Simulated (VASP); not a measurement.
# LiBr (Fm-3m) in VASP: phonons with PBE+D3(BJ)

Aim: the phonons of LiBr with PBE+D3(BJ).

Program: VASP 6.6.1. These are calculated values, not measurements. Logs are shortened: lines on timing, memory, paths and dates and some standing lists are left out, and cuts for length are marked.

## Step 1: The cell of the first run

It takes space group Fm-3m (No. 225, cubic). Conventional cell: a = 5.380 Å, b = 5.380 Å, c = 5.380 Å, α = 90.00°, β = 90.00°, γ = 90.00°. Within 3.5 Å of Li (site symmetry m-3m) lie 6 Br at 2.69 Å. Within 3.5 Å of Br (site symmetry m-3m) lie 6 Li at 2.69 Å.

## Step 2: Phonons, PBE+D3(BJ)

INCAR reads:

```
SYSTEM = LiBr
PREC = Accurate
ENCUT = 520
EDIFF = 1E-8
ISMEAR = 0
SIGMA = 0.01
LREAL = .FALSE.
LASPH = .TRUE.
NELM = 100
ALGO = Normal
ISIF = 2
LWAVE = .FALSE.
LCHARG = .FALSE.
GGA = PE
IVDW = 12
NBANDS = 12
IBRION = 6
NFREE = 2
POTIM = 0.015
NSW = 1
```

KPOINTS reads:

```
regular mesh
0
G
  8 8 8
  0 0 0
```

POSCAR reads:

```
LiBr
1.0
    0.0000000000      2.6898551527      2.6898551527
    2.6898551527      0.0000000000      2.6898551527
    2.6898551527      2.6898551527      0.0000000000
Li Br
1 1
Direct
    0.0000000000      0.0000000000      0.0000000000
    0.5000000000      0.5000000000      0.5000000000
```

Potentials or basis: VASP PAW PBE potentials, release 64 (Li_sv, Br).

Launch:

```console
cat potpaw_PBE.64/Li_sv/POTCAR potpaw_PBE.64/Br/POTCAR > POTCAR
mpirun -np 1 vasp_std > vasp.out
```

OUTCAR:

```text
SYSTEM = LiBr
   PREC = Accurate
   ENCUT = 520
   EDIFF = 1E-8
   ISMEAR = 0
   LREAL = .FALSE.
   LASPH = .TRUE.
   NELM = 100
   ISIF = 2
   GGA = PE
   IVDW = 12
   IBRION = 6
   NFREE = 2
   POTIM = 0.015
   NSW = 1
 IVDW          = 12

 ion  position               nearest neighbor table
   1  0.000  0.000  0.000-   2 2.69   2 2.69   2 2.69   2 2.69   2 2.69   2 2.69
   2  0.500  0.500  0.500-   1 2.69   1 2.69   1 2.69   1 2.69   1 2.69   1 2.69

  LATTYP: Found a face centered cubic cell.
 ALAT       =     5.3797103054

  Lattice vectors:

 A1 = (   0.0000000000,   2.6898551527,   2.6898551527)
 A2 = (   2.6898551527,   0.0000000000,   2.6898551527)
 A3 = (   2.6898551527,   2.6898551527,   0.0000000000)

Analysis of symmetry for initial positions (statically):
=====================================================================
 Subroutine PRICEL returns:
 Original cell was already a primitive cell.

 Routine SETGRP: Setting up the symmetry group for a
 face centered cubic supercell.

 Subroutine GETGRP returns: Found 48 space group operations
 (whereof 48 operations were pure point group operations)
 out of a pool of 48 trial point group operations.

The static configuration has the point symmetry O_h .

Analysis of symmetry for dynamics (positions and initial velocities):
=====================================================================
 Subroutine PRICEL returns:
 Original cell was already a primitive cell.

 Routine SETGRP: Setting up the symmetry group for a
 face centered cubic supercell.

 Subroutine GETGRP returns: Found 48 space group operations
 (whereof 48 operations were pure point group operations)
 out of a pool of 48 trial point group operations.

The dynamic configuration has the point symmetry O_h .

 Subroutine INISYM returns: Found 48 space group operations
 (whereof 48 operations are pure point group operations),
 and found     1 'primitive' translations

----------------------------------------------------------------------------------------

                                     Primitive cell

  volume of cell :      38.9239

  direct lattice vectors                    reciprocal lattice vectors
     0.000000000  2.689855153  2.689855153    -0.185883615  0.185883615  0.185883615
[... 133 lines left out ...]
  ext. energy  EPLUGINS =         0.00000000
  ---------------------------------------------------
  free energy    TOTEN  =        -6.62581047 eV

  energy without entropy =       -6.62581047  energy(sigma->0) =       -6.62581047

------------------------ aborting loop because EDIFF is reached ----------------------------------------

 Edisp (eV)   -0.51449

 E8    (eV) :    -0.2095
[... 151 lines left out ...]
--------------------------------------- Ionic step        5  -------------------------------------------

 number of electron       9.9999985 magnetization

 Free energy of the ion-electron system (eV)
  ---------------------------------------------------
  ext. energy  EPLUGINS =         0.00000000
  ---------------------------------------------------
  free energy    TOTEN  =        -6.62571898 eV

  energy without entropy =       -6.62571898  energy(sigma->0) =       -6.62571898

 E-fermi :   0.9271     XC(G=0):  -8.7071

 val. band max:        0.7997323980   @ k =   0.0000   0.0000   0.0000
 cond. band min:       6.0565091334   @ k =   0.0000   0.0000   0.0000
 fundamental gap:      5.2567767353
 Fermi energy:         0.9270655269

 k-point     1 :       0.0000    0.0000    0.0000
  band No.  band energies     occupation
      1     -43.5143      2.00000
      2     -12.8719      2.00000
      3       0.7995      2.00000
      4       0.7997      2.00000
      5       0.7997      2.00000
      6       6.0565      0.00000
      7      11.3463      0.00000
      8      11.3463      0.00000
      9      11.3477      0.00000
     10      13.3345      0.00000
     11      13.3375      0.00000
     12      13.3376      0.00000
[... 331 lines left out ...]
 k-point    24 :      -0.3750    0.2500    0.1250
  band No.  band energies     occupation
      1     -43.5126      2.00000
      2     -12.2048      2.00000
      3      -2.0726      2.00000
      4      -0.7065      2.00000
      5       0.1157      2.00000
      6       7.9605      0.00000
      7       8.7761      0.00000
      8      10.1631      0.00000
      9      11.8889      0.00000
     10      14.6364      0.00000
     11      15.1533      0.00000
     12      17.7815      0.00000

 [... further k-points ...]

------------------------ aborting loop because EDIFF is reached ----------------------------------------

 Edisp (eV)   -0.51449

 E8    (eV) :    -0.2095
[... 25 lines left out ...]
  FREE ENERGIE OF THE ION-ELECTRON SYSTEM (eV)
  ---------------------------------------------------
  free  energy   TOTEN  =        -7.1402063453 eV

  energy  without entropy=       -7.1402063453  energy(sigma->0) =       -7.14020635

 INTERNAL STRAIN TENSORS FROM DISPLACED ATOMS
 ============================================

 INTERNAL STRAIN TENSOR FOR ION    1 for displacements in x,y,z  (eV/Angst):
          X           Y           Z          XY          YZ          ZX
  --------------------------------------------------------------------------------
  x     0.00000     0.00000     0.00000     0.00000     0.00000     0.00000
  y     0.00000     0.00000     0.00000     0.00000     0.00000     0.00000
  z     0.00000     0.00000     0.00000     0.00000     0.00000     0.00000

 INTERNAL STRAIN TENSOR FOR ION    2 for displacements in x,y,z  (eV/Angst):
          X           Y           Z          XY          YZ          ZX
  --------------------------------------------------------------------------------
  x     0.00000     0.00000     0.00000     0.00000     0.00000     0.00000
  y     0.00000     0.00000     0.00000     0.00000     0.00000     0.00000
  z     0.00000     0.00000     0.00000     0.00000     0.00000     0.00000

 Eigenvectors and eigenvalues of the dynamical matrix
 ----------------------------------------------------

   1 f  =    5.489791 THz    34.493376 2PiTHz  183.119724 cm-1    22.703942 meV
             X         Y         Z           dx          dy          dz
      0.000000  0.000000  0.000000     0.116403    0.950630    0.000000
      2.689855  2.689855  2.689855    -0.034963   -0.285535    0.000000
[... 21 lines left out ...]
   6 f/i=    0.021026 THz     0.132109 2PiTHz    0.701344 cm-1     0.086956 meV
             X         Y         Z           dx          dy          dz
      0.000000  0.000000  0.000000     0.023450   -0.283381   -0.043566
      2.689855  2.689855  2.689855     0.078074   -0.943459   -0.145044

 ELASTIC MODULI CONTR FROM IONIC RELAXATION (kBar)
 Direction    XX          YY          ZZ          XY          YZ          ZX
 --------------------------------------------------------------------------------
 XX           0.0000      0.0000      0.0000      0.0000      0.0000      0.0000
 YY           0.0000      0.0000      0.0000      0.0000      0.0000      0.0000
 ZZ           0.0000      0.0000      0.0000      0.0000      0.0000      0.0000
 XY           0.0000      0.0000      0.0000      0.0000      0.0000      0.0000
 YZ           0.0000      0.0000      0.0000      0.0000      0.0000      0.0000
 ZX           0.0000      0.0000      0.0000      0.0000      0.0000      0.0000
 --------------------------------------------------------------------------------
```

stdout:

```text
POSCAR found type information on POSCAR LiBr
 POSCAR found :  2 types and       2 ions
 scaLAPACK will be used
 LDA part: xc-table for (Slater+PW92), standard interpolation
 POSCAR, INCAR and KPOINTS ok, starting setup
 FFT: planning ... GRIDC
 FFT: planning ... GRID_SOFT
 FFT: planning ... GRID
 WAVECAR not read
 entering main loop
 Found     2 degrees of freedom:
 Finite differences POTIM= 0.01500 DOF=   2
 bond charge predicted
 Finite differences progress:
 bond charge predicted
 Finite differences progress:
 bond charge predicted
 Finite differences progress:
 bond charge predicted
 Finite differences progress:
```

Wall time 1.8 min (1 thread of Intel Xeon 8259CL, shared host); peak memory 0.2 GiB.

Results:

```
Highest phonon frequency at Γ, LO-TO splitting left out : 183 cm⁻¹
Dispersion energy per atom                              : -0.257 eV
```

Phonon frequencies in cm⁻¹ (negative: imaginary):
```tsv
q point	frequencies
(0.000, 0.000, 0.000)	-1 -1 -1 183 183 183
```
